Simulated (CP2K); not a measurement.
# Zr2CN (R-3m) in CP2K: notebook, part 2 of 2

CP2K 2026.2. Earlier steps stand in the parts before.

## (3) Band structure, LDA

zr2cn_bands.inp reads:

```
&GLOBAL
  PROJECT zr2cn_bands
  RUN_TYPE ENERGY_FORCE
  PRINT_LEVEL LOW
&END GLOBAL
&FORCE_EVAL
  METHOD QS
  STRESS_TENSOR ANALYTICAL
  &DFT
    BASIS_SET_FILE_NAME BASIS_MOLOPT_UZH
    POTENTIAL_FILE_NAME GTH_POTENTIALS
    &MGRID
      CUTOFF 450
      REL_CUTOFF 60
      NGRIDS 5
    &END MGRID
    &QS
      METHOD GPW
      EPS_DEFAULT 1.0E-9
    &END QS
    &KPOINTS
      SCHEME MONKHORST-PACK 9 9 9
      GAMMA_CENTERED T
      SYMMETRY T
      SYMMETRY_BACKEND SPGLIB
    &END KPOINTS
    &SCF
      SCF_GUESS ATOMIC
      EPS_SCF 1.0E-6
      MAX_SCF 100
      ADDED_MOS 20
      CHOLESKY OFF
      EPS_EIGVAL 1.0E-7
      &DIAGONALIZATION ON
        ALGORITHM STANDARD
      &END DIAGONALIZATION
      &MIXING ON
        METHOD BROYDEN_MIXING
        ALPHA 0.4
        BETA 1.5
        NBUFFER 8
      &END MIXING
      &SMEAR ON
        METHOD FERMI_DIRAC
        ELECTRONIC_TEMPERATURE [K] 580.226
      &END SMEAR
    &END SCF
    &XC
      &XC_FUNCTIONAL
        &LDA_X
        &END LDA_X
        &LDA_C_PW
        &END LDA_C_PW
      &END XC_FUNCTIONAL
    &END XC
    &PRINT
      &KPOINTS ON
      &END KPOINTS
      &MULLIKEN ON
      &END MULLIKEN
      &MO ON
        ENERGIES T
        OCCUPATION_NUMBERS T
        &EACH
          QS_SCF 0
        &END EACH
        ADD_LAST NUMERIC
      &END MO
      &BAND_STRUCTURE
        FILE_NAME bands.bs
        ADDED_MOS 4
        &KPOINT_SET
          UNITS B_VECTOR
          NPOINTS 6
          SPECIAL_POINT GAMMA 0.00000000 0.00000000 0.00000000
          SPECIAL_POINT L 0.50000000 0.00000000 0.00000000
          SPECIAL_POINT B1 0.50000000 0.18749902 -0.18749902
        &END KPOINT_SET
        &KPOINT_SET
          UNITS B_VECTOR
          NPOINTS 6
          SPECIAL_POINT B 0.81250098 0.50000000 0.18749902
          SPECIAL_POINT Z 0.50000000 0.50000000 0.50000000
          SPECIAL_POINT GAMMA 0.00000000 0.00000000 0.00000000
          SPECIAL_POINT X 0.34374951 0.00000000 -0.34374951
        &END KPOINT_SET
        &KPOINT_SET
          UNITS B_VECTOR
          NPOINTS 6
          SPECIAL_POINT Q 0.65625049 0.34374951 0.00000000
          SPECIAL_POINT F 0.50000000 0.50000000 0.00000000
          SPECIAL_POINT P1 0.65625049 0.65625049 0.18749902
          SPECIAL_POINT Z 0.50000000 0.50000000 0.50000000
        &END KPOINT_SET
        &KPOINT_SET
          UNITS B_VECTOR
          NPOINTS 6
          SPECIAL_POINT L 0.50000000 0.00000000 0.00000000
          SPECIAL_POINT P 0.81250098 0.34374951 0.34374951
        &END KPOINT_SET
      &END BAND_STRUCTURE
    &END PRINT
  &END DFT
  &SUBSYS
    &CELL
      A 5.6985072757 0.0000000000 0.0000000000
      B 4.7487959654 3.1499082606 0.0000000000
      C 4.7487959654 1.4317830443 2.8056940966
      PERIODIC XYZ
    &END CELL
    &COORD
      Zr  3.8131988112 1.1496963530 0.7040405073
      Zr  11.3829003953 3.4319949519 2.1016535893
      N   7.5980496033 2.2908456524 1.4028470483
      C   0.0000000000 0.0000000000 0.0000000000
    &END COORD
    &KIND Zr
      BASIS_SET TZVP-MOLOPT-PBE-GTH-q12
      POTENTIAL GTH-PADE-q12
    &END KIND
    &KIND N
      BASIS_SET TZVP-MOLOPT-PBE-GTH-q5
      POTENTIAL GTH-PADE-q5
    &END KIND
    &KIND C
      BASIS_SET TZVP-MOLOPT-PBE-GTH-q4
      POTENTIAL GTH-PADE-q4
    &END KIND
    &PRINT
      &ATOMIC_COORDINATES ON
      &END ATOMIC_COORDINATES
      &CELL ON
      &END CELL
    &END PRINT
  &END SUBSYS
  &PRINT
    &FORCES ON
    &END FORCES
    &STRESS_TENSOR ON
    &END STRESS_TENSOR
  &END PRINT
&END FORCE_EVAL
```

Potentials or basis: GTH_POTENTIALS Zr GTH-PADE-q12, N GTH-PADE-q5, C GTH-PADE-q4; TZVP-MOLOPT-PBE-GTH basis.

Command:

```bash
$ OMP_NUM_THREADS=1 mpirun -n 3 cp2k.psmp -i zr2cn_bands.inp -o zr2cn_bands.out
```

zr2cn_bands.out:

```text

 CP2K| version string:                                       CP2K version 2026.2
 CP2K| Input file name                                           zr2cn_bands.inp

 GLOBAL| Force Environment number                                              1
 GLOBAL| Basis set file name                                    BASIS_MOLOPT_UZH
 GLOBAL| Potential file name                                      GTH_POTENTIALS
 GLOBAL| MM Potential file name                                     MM_POTENTIAL
 GLOBAL| Coordinate file name                                      __STD_INPUT__
 GLOBAL| Method name                                                        CP2K
 GLOBAL| Project name                                                zr2cn_bands
 GLOBAL| Run type                                                   ENERGY_FORCE
 GLOBAL| FFT library                                                       FFTW3
 GLOBAL| Diagonalization library                                       ScaLAPACK
 GLOBAL| Cholesky decomposition library                                ScaLAPACK
 GLOBAL| DGEMM library                                                      BLAS
 GLOBAL| Direct generalized diagonalization requested                          F
[... 820 lines left out ...]
 KPOINTS| Special point     1           L     0.500000     0.000000     0.000000
 KPOINTS| Special point     2           P     0.812501     0.343750     0.343750

 ENERGY| Total FORCE_EVAL ( QS ) energy [hartree]           -110.274060816951106

 FORCES| Atomic forces [hartree/bohr]
 FORCES|   Atom     x               y               z               |f|
 FORCES|      1 -2.30219319E-03 -6.94103399E-04 -4.25043112E-04   2.44183018E-03
 FORCES|      2  2.30218731E-03  6.94125462E-04  4.25035786E-04   2.44182963E-03
 FORCES|      3 -6.03673944E-08 -4.51055180E-08 -1.31323131E-08   7.64930566E-08
 FORCES|      4  6.61028420E-08  2.30001845E-08  2.04287533E-08   7.29104119E-08
 FORCES| Sum    -1.44981313E-10 -4.24895876E-11 -2.97504662E-11
 FORCES| Total atomic force                                       1.53980636E-10

 STRESS| Analytical stress tensor [bar]
 STRESS|                        x                   y                   z
 STRESS|      x       -1.05887285175E+05   1.17923853290E+03   7.22363537584E+02
 STRESS|      y        1.17923853290E+03  -1.09444763251E+05   2.17923198229E+02
 STRESS|      z        7.22363537584E+02   2.17923198229E+02  -1.09666935686E+05
 STRESS| 1/3 Trace                                            -1.08332994704E+05
 STRESS| Determinant                                          -1.27069414321E+15

 STRESS| Eigenvectors and eigenvalues of the analytical stress tensor [bar]
 STRESS|                        1                   2                   3
 STRESS| Eigenvalues  -1.09800455667E+05  -1.09800010308E+05  -1.05398518137E+05
 STRESS|      x           0.027885800751     -0.332066352139      0.942843740974
 STRESS|      y          -0.587808712323      0.757453206990      0.284157626921
 STRESS|      z           0.808519201895      0.562135728270      0.174069305648
```

Hardware: 3 MPI ranks of Arm Neoverse V2, shared host.

What came out:

```
Free energy            : -3000.7098 eV
Pressure               : -10.8 GPa
Largest force          : 0.126 eV/Å
Band gap on the k mesh : none (metal or under the smearing width)
Mulliken charges       : Zr +0.81; N -1.54; C -0.09 e
```

Forces in eV/Å, atoms in the order of the input:
```
Zr  -0.118 -0.036 -0.022
Zr   0.118  0.036  0.022
N    0.000  0.000  0.000
C    0.000  0.000  0.000
```

Levels at the corners of the path, in eV from the Fermi level:
```tsv
point	band 12	band 13	band 14	band 15	band 16	band 17	band 18	band 19	band 20	band 21
Γ	-4.55	-4.55	-1.04	-0.84	-0.84	0.15	0.15	0.15	2.00	2.00
L	-4.48	-4.30	-4.00	-3.26	-2.53	-0.01	0.70	3.93	4.11	4.13
B1	-5.12	-4.28	-3.50	-3.47	-2.95	1.01	1.45	3.13	3.38	4.20
B	-5.12	-4.28	-3.50	-3.47	-2.95	1.01	1.45	3.13	3.38	4.20
Z	-4.07	-3.93	-3.93	-2.61	-2.61	1.28	1.51	1.51	1.56	1.74
Γ	-4.55	-4.55	-1.04	-0.84	-0.84	0.15	0.15	0.15	2.00	2.00
X	-5.10	-4.29	-3.56	-3.40	-2.96	1.03	2.10	2.35	3.64	3.88
Q	-5.10	-4.29	-3.56	-3.40	-2.96	1.03	2.10	2.35	3.64	3.88
F	-4.68	-4.59	-3.13	-2.78	-1.60	-1.46	3.59	3.60	3.71	4.12
P1	-4.61	-4.49	-3.36	-2.85	-1.63	-1.48	3.01	3.57	3.86	3.90
Z	-4.07	-3.93	-3.93	-2.61	-2.61	1.28	1.51	1.51	1.56	1.74
L	-4.48	-4.30	-4.00	-3.26	-2.53	-0.01	0.70	3.93	4.11	4.13
P	-4.61	-4.49	-3.36	-2.85	-1.63	-1.48	3.01	3.57	3.86	3.90
```

Caveat: Mulliken charges move with the basis; the basis of atomic orbitals isn't converged, which shifts pressures, moduli and gaps.
